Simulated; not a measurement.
# VO2 (C2/m): further runs

Runs on VO2. Level: PBEsol. Tasks: relaxation of cell and atoms.

All numbers are computed with an electronic-structure code; they aren't measurements. Logs are shortened: lines on timing, memory, paths and dates and some standing lists are left out, and cuts for length are marked.

### 1 The crystal as given

It takes space group C2/m (No. 12, monoclinic). Conventional cell: a = 5.024 Å, b = 3.067 Å, c = 5.048 Å, α = 90.00°, β = 107.92°, γ = 90.00°. V (site symmetry 2/m) is surrounded by 6 O at 1.89 to 2.02 Å. O (site symmetry m) has 3 V at 1.89 to 2.02 Å as nearest neighbours.

The cell comes from a database or a generator and needn't be the stable form of this composition.

### 2 Relaxation of cell and atoms, PBEsol, collinear spin, ferromagnetic start

input.yaml reads:

```yaml
crystal:
  lattice:
    - [2.512075, -1.533597, 0.0]
    - [2.512075, 1.533597, 0.0]
    - [-1.552908, 0.0, 4.803229]
  atoms:
    - { symbol: V, position: [0.0, 0.0, 0.0], spin: 2.0 }
    - { symbol: O, position: [0.261671, 0.261671, 0.79892] }
    - { symbol: O, position: [0.738329, 0.738329, 0.20108] }
kpoints:
  mp_grid: { grid: [10, 10, 6] }
scf:
  occupations: { method: fermi_dirac, width: 0.05 }
hamiltonian:
  xc: pbesol
  pseudopotentials: { kind: all_electron, lapw: { basis_error: 0.002 } }
magnetization:
  spin_polarized: true
output:
  forces: true
  stress: true
relax:
  f_tol: 0.02
  max_steps: 60
  cell: {}
```

Potentials or basis: all-electron LAPW, scalar-relativistic.

Started as:

```console
dft run input.yaml --threads 4 --pin off --max-ram 12288MiB --backend cpu --events-out ev --progress --plain --runs-dir out
```

Output:

```text
Warning: RAYON_NUM_THREADS=4 ignored (pool sized by the plan → 4); use --threads N
The last accepted step is kept in <dir> (removed where the run ends without a failure and the disk answers)
LAPW: plane waves up to 10.706 Å⁻¹, error target 2.0e-3 eV per atom; small_component_spin mean_spin; O in spheres of 0.842 Å, 8 of its electrons in bands, Dirac shells []; V in spheres of 0.993 Å, 21 of its electrons in bands, Dirac shells [] (how accurate: hamiltonian.pseudopotentials.lapw.basis_error, Limitations)
Engine: dft, x86_64-unknown-linux-gnu
Pseudopotentials: kind: all_electron
Pseudopotential: V, LAPW, valence charge 21, lapw/all_electron/scalar/gaussian/V, Koelling and Harmon's equation, gaussian nucleus
Pseudopotential: O, LAPW, valence charge 8, lapw/all_electron/scalar/gaussian/O, Koelling and Harmon's equation, gaussian nucleus
Functional definition: PBEsol
  exchange = pbesol_x
  correlation = pbesol_c
Crystal: 3 atoms, lattice volume = 37.009 Å³
Basis set: ecut = 436.6797936548365 eV, 751 PW (Γ), exchange–correlation at level 2
Bands: 24, of which v1, the nominal top of the filled ones, is band 19 counted from 1 (18 counted from 0)
Symmetry: 4 space group operations
Space group: C2/m (ITA 12), of the structure as read, at distance tolerance 3.3e-5 Å
Magnetic group: BNS 12.58 (UNI 65), of the structure as read, at distance tolerance 3.3e-5 Å
k-points: 172 of 600
Non-local potential: V, projectors of the file, none
Non-local potential: O, projectors of the file, none
Initial density: superposition of atomic densities (chi_scale 0.1, normalization cell, long waves kept (reshape's long-wave potential 0.13 eV rms))
Starting moments: Σ|m| = 2 μB on 1 of 3 sites
Initial wavefunctions: plane waves of lowest kinetic energy (no species holds an atomic orbital)
Functional: x = pbesol(κ = 0.804, μ = 0.12345679012345678), c = pbesol(β = 0.046)
iter 1 solved again at ethr=1.70e-2 eV; its pass at ethr=1.00e-1 eV (dr2=6.28e0 eV) is discarded
SCF iter   1: F=—  HF=-29890.964434 eV  |F-HF|=—  |Δ(HF+E_count)|=         —  Δρ=7.35e-2 (↑7.35e-2 ↓6.10e-2)  dr2=6.28e0  dr2_m=2.39e-1  M=1.000 μB ∫|m|=1.311 μB  β_m=0.30  ethr=1.70e-2  ⟨swp⟩=2.0  Hψ=54949  notcnv=0
Mixer restart at iter 1: flushing history
preconditioner: auto → none  [metal: Δε(μ)=0.005 eV  Ē_g=11.908 eV  σ=0.050 eV  W_gap=0.02  n_scr=16 (ndim 8)  ℏωp=25.2 eV  f_vac=0.182  D(μ)=3.16/eV (n_scr^D=34)  sad-step TF]
[... 172 lines left out ...]
SCF 12 converged in 6 iterations: F = -29890.255211 eV  dr2 = 4.54e-8
relax step  12: F+E_penalty+E_count = -29890.25521133 eV  Δ(F+E_penalty+E_count) = -4.758e-6 eV  max|allowed force component| = 8.771e-4 eV/Å  Δτ_max = 0.0023 Å  P = -0.011 GPa  Ω = 35.605 Å³  (6 SCF iters, accepted)
Basis set: ecut = 448.08451931282997 eV, 773 PW (Γ), exchange–correlation at level 2
iter 1 solved again at ethr=4.50e-11 eV; its pass at ethr=1.00e-1 eV (dr2=1.66e-8 eV) is discarded
SCF iter   1: F=—  HF=-29890.255223 eV  |F-HF|=—  |Δ(HF+E_count)|=         —  Δρ=1.05e-5 (↑1.05e-5 ↓1.01e-5)  dr2=6.06e-9  dr2_m=9.49e-11  M=1.000 μB ∫|m|=1.067 μB  β_m=0.65  ethr=4.50e-11  ⟨swp⟩=6.2  Hψ=59100  notcnv=0  reapply=194
preconditioner: auto → none  [metal: Δε(μ)=0.048 eV  Ē_g=11.347 eV  σ=0.050 eV  W_gap=0.23  n_scr=2 (ndim 8)  ℏωp=25.7 eV  f_vac=0.269  D(μ)=1.63/eV (n_scr^D=16)]
iter 2 solved again at ethr=1.61e-12 eV; its pass at ethr=1.64e-11 eV (dr2=5.97e-10 eV) is discarded
SCF iter   2: F=—  HF=-29890.255229 eV  |F-HF|=—  |Δ(HF+E_count)|=   5.83e-6  Δρ=3.69e-6 (↑3.69e-6 ↓3.57e-6)  dr2=5.98e-10  dr2_m=2.15e-11  M=1.000 μB ∫|m|=1.067 μB  β_m=0.51  ethr=6.41e-12 (applied; sched 1.61e-12)  ⟨swp⟩=2.0  Hψ=43917  notcnv=0
SCF iter   3: F=-29890.255230 eV  HF=-29890.255230 eV  |F-HF|=2.06e-7  |Δ(HF+E_count)|=   6.23e-7  Δρ=2.48e-6 (↑2.48e-6 ↓2.20e-6)  dr2=4.33e-9  dr2_m=1.83e-11  M=1.000 μB ∫|m|=1.067 μB  ethr=1.05e-11 (applied; sched 1.61e-12)  ⟨swp⟩=3.0  Hψ=26237  notcnv=0
SCF 13 converged in 3 iterations: F = -29890.255230 eV  dr2 = 4.33e-9
relax step  13: F+E_penalty+E_count = -29890.25523013 eV  Δ(F+E_penalty+E_count) = -1.880e-5 eV  max|allowed force component| = 9.185e-4 eV/Å  Δτ_max = 0.0000 Å  P = -0.011 GPa  Ω = 35.605 Å³  stress off target by 2.31e-2 GPa  SCF on the basis re-selected at this cell (its energy is not comparable with the rows above)  (3 SCF iters)
basis re-selected at this cell: Δ(F+E_penalty+E_count) = -1.880e-5 eV, ΔP = -0.000 GPa vs the last step (what re-selecting the basis moved, after the strain that the cell walked since its last selection, with what the two solves' SCF thresholds leave and, on support functions, any second-order correction that the steps lacked; it is no measure of the basis error at this ecutwfc). This SCF's stress stands 2.31e-2 GPa from its target on what of the cell is left free (relax.cell.stress_tol is 5.00e-2 GPa) and its largest allowed force component is 9.19e-4 eV/Å (relax.f_tol is 2.00e-2 eV/Å): within both
SCF converged after 3 iterations
Magnetization: 0.9999 μB (19.0000 up, 18.0000 down)
Absolute magnetization: 1.0668 μB (∫|ρ↑−ρ↓|)
Spin contamination: 0.0097 ħ² per cell (⟨S²⟩ above its minimum at these occupations)
Per-site moments (μB) at R_I (Å): [(0.8297629309817598, 0.9804445355688831), (-0.003279708542966997, 0.8313100362878145), (-0.003279708542966997, 0.8313100362878145)]
Free energy (F): -29890.255230 eV
Harris-Foulkes:  -29890.255230 eV  (|F-HF|=2.06e-7)
Internal energy: -29890.241670 eV  (E = F + TS)
E sigma→0 (E₀):  -29890.248450 eV
Entropy (-TS):   -0.013560 eV (-4.520 meV/atom)
Fermi energy:    8.095037 eV
--- Per-component energies (eV) ---
  E_band       = -6402.285545
  E_kinetic    = 30153.011146
  E_xc         = -1658.622920
  E_electrostatic = -58384.629895  (all electrons and nuclei)
  E_smearing   = -0.013560  (= −TS)
  E_closure    = 0.000000  (closes the sum)
  E_atoms      = -29863.966154  (free atoms, spherical and without spin; not in F)
  Σ components = -29890.255230   (vs F -29890.255230, Δ=0.00e0)
  Basis errors (estimates in eV, not in F): energy 9.1e-4 per atom: plane waves 8.5e-4 (5.3e-4 summed), levels above the bands 2.0e-55, relativity 1.2e-7, radial functions 6.6e-5, core shells 2.7e-11; eigenvalues (radial functions only) 6.3e-6; not estimated: angular momenta, meshes, grids; target (lapw.basis_error) 2.0e-3; muffin-tin radii O 0.831 Å, V 0.980 Å
--- Forces (eV/Å), atoms counted from 1 ---
  atom   1  V     -0.00000000     0.00000000     0.00000000
  atom   2  O     -0.00068304     0.00000000     0.00091851
  atom   3  O      0.00068304    -0.00000000    -0.00091851
  max |Σ_I F_I| component: 1.08e-19 eV/Å
--- Stress (GPa, compression-positive) ---
       -0.022671       0.000000      -0.003080
        0.000000      -0.009209      -0.000000
       -0.003080      -0.000000      -0.002580
  P = ⅓ Tr σ = -0.0115 GPa (-0.115 kbar)
--- Relaxed structure (11 steps of the walk, 11 accepted, 2 SCFs on fresh bases) ---
  F+E_penalty+E_count = -29890.25523013 eV   max|allowed force component| = 9.185e-4 eV/Å   (the final SCF, on the basis selected at the relaxed cell)
  cell:  # Å, volume = 35.6051 Å³
    - [2.4644860956080783, -1.4228950425117628, -0.02097632658731181]
    - [2.4644860956080783, 1.4228950425117628, -0.02097632658731181]
    - [-1.563597533487733, 0.0, 5.090021799405886]
  atoms:
    - { symbol: V, position: [4.824368568416847e-20, 4.824368568416847e-20, -3.0096480860007697e-20] }
    - { symbol: O, position: [0.26935534431831515, 0.26935534431831515, 0.8037323969511565] }
    - { symbol: O, position: [0.7306446556816848, 0.7306446556816848, 0.1962676030488436] }
```

Run time: 5.3 min. Hardware: 4 threads of AMD EPYC 7R43 (Zen 3), shared host; peak memory 1.1 GiB.

Results:

* Free energy: -29890.2552 eV
* Relaxed volume: 11.87 Å³/atom
* Relaxed cell: a = 2.846 Å, b = 2.846 Å, c = 5.325 Å, α = 105.15°, β = 105.15°, γ = 60.00°
* Space group after relaxing (to 0.05 Å): R-3m (No. 166)
* Energy gained by relaxing: 70.9 meV/atom
* Ionic steps: 13
* Pressure after relaxing: 0.0 GPa
* Net moment: 1.00 μB per cell
* Absolute moment: 1.07 μB per cell
* Site moments: V +0.83; O -0.00 μB

The path:
```csv
step,energy change (eV),largest force (eV/Å),volume (Å³)
1,0.0000,0.8023,37.01
2,-0.1387,0.4790,35.11
3,-0.1960,0.3034,33.25
4,-0.2084,0.1360,34.05
5,-0.2112,0.0220,34.25
6,-0.2115,0.0225,34.45
7,-0.2118,0.0058,34.98
8,-0.2119,0.0005,35.09
9,-0.2119,0.0010,35.19
10,-0.2126,0.0011,35.19
11,-0.2127,0.0027,35.52
12,-0.2127,0.0011,35.61
13,-0.2127,0.0011,35.61
```

Final structure:
```
CELL_PARAMETERS angstrom
2.46449 -1.42290 -0.02098
2.46449 1.42290 -0.02098
-1.56360 0.00000 5.09002
ATOMIC_POSITIONS crystal
V 0.00000 0.00000 0.00000
O 0.26936 0.26936 0.80373
O 0.73064 0.73064 0.19627
```

### 3 Relaxation of cell and atoms, PBEsol, collinear spin, ferromagnetic start, target pressure 5 GPa, at which the enthalpy is minimised

Changes to input.yaml since step 2:

```diff
@@ -24,2 +24,2 @@
   max_steps: 60
-  cell: {}
+  cell: { p_target: 5 }
```

Potentials or basis: all-electron LAPW, scalar-relativistic.

Started as:

```console
dft run input.yaml --threads 4 --pin off --max-ram 12288MiB --backend cpu --events-out ev --progress --plain --runs-dir out
```

Run time: 3.9 min. Hardware: 4 threads of AMD EPYC 7R43 (Zen 3), shared host; peak memory 1.1 GiB.

The run converged. Its results:

```yaml
Free_energy: -29890.2056 eV
Relaxed_volume: 10.03 Å³/atom
Relaxed_cell: a = 2.829 Å, b = 2.829 Å, c = 4.639 Å, α = 107.76°, β = 107.76°, γ = 60.00°
Space_group_after_relaxing_to_0.05_Å: R-3m (No. 166)
Energy_change_on_relaxing_the_enthalpy_is_what_falls: -54.4 meV/atom
Ionic_steps: 10
Pressure_after_relaxing: 5.0 GPa
Net_moment: 1.00 μB per cell
Absolute_moment: 1.06 μB per cell
Site_moments: V +0.79; O -0.00 μB
```

The path:
| step | energy change (eV) | largest force (eV/Å) | volume (Å³) |
| --- | --- | --- | --- |
| 1 | 0.0000 | 0.8023 | 37.01 |
| 2 | -0.1461 | 0.4971 | 32.88 |
| 3 | -0.1309 | 0.2849 | 29.51 |
| 4 | -0.1502 | 0.4211 | 29.99 |
| 5 | -0.1645 | 0.0115 | 30.15 |
| 6 | -0.1642 | 0.0071 | 30.14 |
| 7 | -0.1635 | 0.0005 | 30.11 |
| 8 | -0.1637 | 0.0005 | 30.11 |
| 9 | -0.1631 | 0.0005 | 30.09 |
| 10 | -0.1631 | 0.0005 | 30.09 |

Final structure:
```
V O
1.0
     2.44975   -1.41446   -0.03248
     2.44975    1.41446   -0.03248
    -1.57648    0.00000    4.36334
V O
1 2
Direct
  0.00000 0.00000 0.00000
  0.25688 0.25688 0.77076
  0.74312 0.74312 0.22924
```

Caveat: the volume moved by over 15 %.
